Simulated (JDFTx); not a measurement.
SbAs:

```
CELL_PARAMETERS angstrom
2.03271 1.17359 3.71659
-2.03271 1.17359 3.71659
0.00000 -2.34718 3.71659
ATOMIC_POSITIONS crystal
Sb 0.77090 0.77090 0.77090
As 0.22910 0.22910 0.22910
```

The cell is a database's computed one.

```yaml
Program: JDFTx 1.7.0 (patched build)
Task: relaxation of cell and atoms
Functional: r2SCAN
Potentials_or_basis: SG15-PBE-1.2 with smoothed tails
Cutoff: 1088 eV
Density_cutoff: 8708 eV
k_mesh: 4 × 4 × 4
Occupations: fermi-dirac, width 0.05 eV
Spin: no spin polarisation
```

At the start: pressure -0.5 GPa; volume 26.60 Å³/atom.

Problem. Where does the relaxation end?

Solution. Over 12 steps the energy falls by 6.9 meV/atom and the volume is 26.37 Å³/atom (-0.9 %); space group R3m (No. 160, to 0.05 Å).

Step by step:
```csv
step,energy change (eV),largest force (eV/Å),pressure (GPa),volume (Å³)
1,0.0000,0.3387,-0.53,53.20
2,-0.0025,0.2885,-0.40,53.18
3,-0.0098,0.0167,0.20,53.16
4,-0.0105,0.0038,0.13,53.22
5,-0.0118,0.0021,-0.10,53.32
6,-0.0127,0.0242,-0.04,53.18
7,-0.0132,0.0192,-0.05,53.10
8,-0.0136,0.0361,0.07,52.86
9,-0.0137,0.0051,-0.06,52.80
10,-0.0137,0.0067,0.00,52.75
11,-0.0137,0.0019,0.02,52.73
12,-0.0137,0.0026,0.01,52.74
```

Final structure:
```
Sb As
1.0
     2.05137    1.18436    3.61806
    -2.05137    1.18436    3.61806
     0.00000   -2.36871    3.61806
Sb As
1 1
Direct
  0.77239 0.77239 0.77239
  0.22762 0.22762 0.22762
```

Caveat: the k mesh is coarse (spacing up to 0.47 Å⁻¹), so the values aren't converged; meta-GGA forces are noisy on this grid; the potentials were made for another functional, which shifts forces and pressure.

Run time: the r2SCAN cell relaxation behind this (2 atoms in its input) took 15 min of wall time on 2 threads of Arm Neoverse V2. Command: `jdftx -c 2 -i SbAs.in -o SbAs.out`. The host was shared with other jobs.
